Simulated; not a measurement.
A table of calculated ¹⁴N parameters

All values are calculated (DFT, r2SCAN, plane waves and PAW, scalar-relativistic, 500 eV cutoff), not measured. Q = 20.44 mb (Pyykkö 2018), I = 1. The cells come from the Materials Project (computed, not necessarily observed phases), with the atoms as given. Calculated pressures reach 4 GPa in size and forces 0.3 eV/Å in them. Spin–orbit coupling is left out, which moves gradients at and beside heavy atoms (Ba, Hf) by some per cent and at some sites by far more. At most two sites a crystal are listed; metals, magnetic cells and gradients under 0.03 × 10²¹ V/m² (0.12 where the gap is under 1 eV) that symmetry doesn't force to zero are left out, and those under about 0.1 are uncertain even in sign.

```
 crystal  space group                                               first shell of N  C_Q (MHz)     η
 Ba4TiN4          P-1                       1 Ti at 1.97 Å; also 5 Ba at 2.69–3.24 Å     -0.790  0.71
 Ba4TiN4          P-1                       1 Ti at 1.99 Å; also 5 Ba at 2.84–3.24 Å      -1.39  0.20
Ba5Hf2N6         C2/c                       1 Hf at 2.05 Å; also 4 Ba at 2.64–3.04 Å      -1.66  0.62
Ba5Hf2N6         C2/c                       1 Hf at 2.05 Å; also 4 Ba at 2.66–3.12 Å      -2.01  0.49
Sr3Sc3N5          P-1                  3 Sc at 2.14–2.15 Å; also 3 Sr at 2.83–2.94 Å      -1.42  0.84
Sr3Sc3N5          P-1  2 Sc at 2.12–2.13 Å, 2 Sr at 2.52–2.58 Å; also 1 Sr at 3.14 Å       1.41  0.26
 SrZn2N2         C2/m                  4 Zn at 2.04–2.19 Å; also 3 Sr at 2.74–2.90 Å      -1.12  0.54
  Y4S3N2         Pnnm                                             4 Y at 2.24–2.27 Å          ?     ?
  ZnSnN2       Pna2_1                       2 Zn at 2.05–2.07 Å, 2 Sn at 2.07–2.08 Å      -1.45  0.81
  ZnSnN2       Pna2_1                            2 Zn at 2.05 Å, 2 Sn at 2.06–2.07 Å      -1.48  0.75
 Ca7SnN6         Ibam       1 Sn at 2.10 Å, 4 Ca at 2.32–2.52 Å; also 1 Ca at 2.87 Å       1.95  0.58
 Ca7ZrN6         Ibam                            1 Zr at 2.09 Å, 4 Ca at 2.36–2.53 Å      -1.71  0.88
 Ca7SnN6         Ibam                                            6 Ca at 2.44–2.70 Å     -0.631  0.13
 Ca7ZrN6         Ibam                                            6 Ca at 2.43–2.57 Å      0.370  0.85
 SrZn2N2         C2/m                       4 Zn at 2.14–2.38 Å, 3 Sr at 2.63–2.72 Å     -0.476  0.62
```

Question: Estimate the withheld values.

Answer: Y4S3N2 (4 Y at 2.24–2.27 Å): C_Q = 0.554 MHz, η = 0.40.

By the number of first neighbours, |C_Q| spans 0.79 to 2.0 MHz with 1, 0.55 to 1.5 MHz with 4, 1.7 to 2.0 MHz with 5, 0.37 to 0.63 MHz with 6.

In SrZn2N2, ZnSnN2 small gradients can still move by 0.1 × 10²¹ V/m² or more with the k-mesh.

The crystals are a selection from a larger pool of database entries, not a random sample of it.

Run times: 8 timed runs behind this (inputs of 15 to 28 atoms) took 76 s to 8.3 min of wall time each (median 4.2 min), on 1 to 2 threads of various Arm Neoverse and Intel Xeon processors. Launch command of the longest: `dft run input.yaml --threads 2 --pin off --max-ram 5120MiB --backend cpu --events-out ev --progress --plain --runs-dir out`. The hosts were shared with other jobs. The program was a development build.
